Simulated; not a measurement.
## Y₂In: do energies and stresses tell the same story?

Method: DFT PBE, scalar-relativistic, plane waves, PAW.

Cutoff 420 eV; k points 12×12×6 on the computed 6-atom cell (Γ-centred); Gaussian smearing, width 0.10 eV; no spin polarisation.

Relaxed cell: P6_3/mmc, a = 5.407 Å, b = 5.407 Å, c = 6.768 Å, α = 90.00°, β = 90.00°, γ = 120.00°, 6 atoms in the primitive cell. Whether it is the stable form of this composition wasn't checked.

Energies at zero smearing and pressures from the stress tensor, at volumes with shape and atoms relaxed:
```json
{"V (Å³/atom)": "25.128", "E − E(first) (meV/atom)": "0.00", "P (GPa)": "8.71"}
{"V (Å³/atom)": "25.984", "E − E(first) (meV/atom)": "-39.36", "P (GPa)": "6.03"}
{"V (Å³/atom)": "26.841", "E − E(first) (meV/atom)": "-65.37", "P (GPa)": "3.71"}
{"V (Å³/atom)": "27.697", "E − E(first) (meV/atom)": "-79.77", "P (GPa)": "1.70"}
{"V (Å³/atom)": "28.554", "E − E(first) (meV/atom)": "-84.16", "P (GPa)": "-0.02"}
{"V (Å³/atom)": "29.411", "E − E(first) (meV/atom)": "-80.02", "P (GPa)": "-1.50"}
{"V (Å³/atom)": "30.267", "E − E(first) (meV/atom)": "-68.50", "P (GPa)": "-2.79"}
{"V (Å³/atom)": "31.409", "E − E(first) (meV/atom)": "-43.28", "P (GPa)": "-4.24"}
```

Task: Check P = −dE/dV between neighbouring volumes, and get the bulk modulus from the pressures alone.

Result: With 1 eV/Å³ = 160.2 GPa:
```tsv
middle V (Å³/atom)	−ΔE/ΔV (GPa)	mean P (GPa)
25.556	7.362	7.372
26.413	4.864	4.870
27.269	2.693	2.706
28.126	0.822	0.843
28.982	-0.774	-0.760
29.839	-2.156	-2.145
30.838	-3.537	-3.512
```

The two differ by 0.02 GPa at most. The mean of two end pressures misses the average over a step by about ΔV² P″/12, up to 0.03 GPa here; with that taken off 0.02 GPa remains. Around V = 28.554 Å³/atom, the two neighbours give B = −V ΔP/ΔV = 28.554 × 3.21 / 1.713 = 53.4 GPa, against B0 = 53.5 GPa from the Birch–Murnaghan fit of the energies.

Wall times with 6 atoms in the input, where recorded: PBE fixed-volume relaxation (7 runs), 59 to 81 s each; PBE cell relaxation, 81 s; PBE single point, 2.4 min. They ran on one thread of Intel Xeon Platinum 8375C (Ice Lake). Launch command: `dft run input.yaml --threads 1 --pin off --max-ram 2560MiB --backend cpu --events-out ev --progress --plain --runs-dir out`. The times give a sense of scale, and aren't a controlled comparison. The hosts were shared with other jobs. The program was a development build.
